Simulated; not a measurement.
Method: DFT PBEsol, scalar-relativistic, plane waves, PAW.

Cutoff 420 eV; k points 18×18×18 on the computed 3-atom cell (Γ-centred); Gaussian smearing, width 0.10 eV; no spin polarisation.

Structure with the computed forces (eV/Å) in the last three columns:

```xyz
3
Lattice="-1.6190 1.6190 4.4706 1.6190 -1.6190 4.4706 1.6190 1.6190 -4.4706" Properties=species:S:1:pos:R:3:forces:R:3 pbc="T T T" pressure_GPa=-3.03
Ti    0.0000    0.0000    0.2037    0.0000    0.0000   -1.7980
Pd    0.0000    0.0000    5.7088    0.0000    0.0000    1.9450
Pd    0.0000    0.0000    3.0286    0.0000    0.0000   -0.1460
```

Stress tensor (GPa, compression positive):

```
-2.49  0.00  0.00
 0.00 -2.49  0.00
 0.00  0.00 -4.11
```

Timing: the PBEsol single point behind this (3 atoms in its input) took 29 s (wall time) on one thread (processor not recorded). The program was a development build.
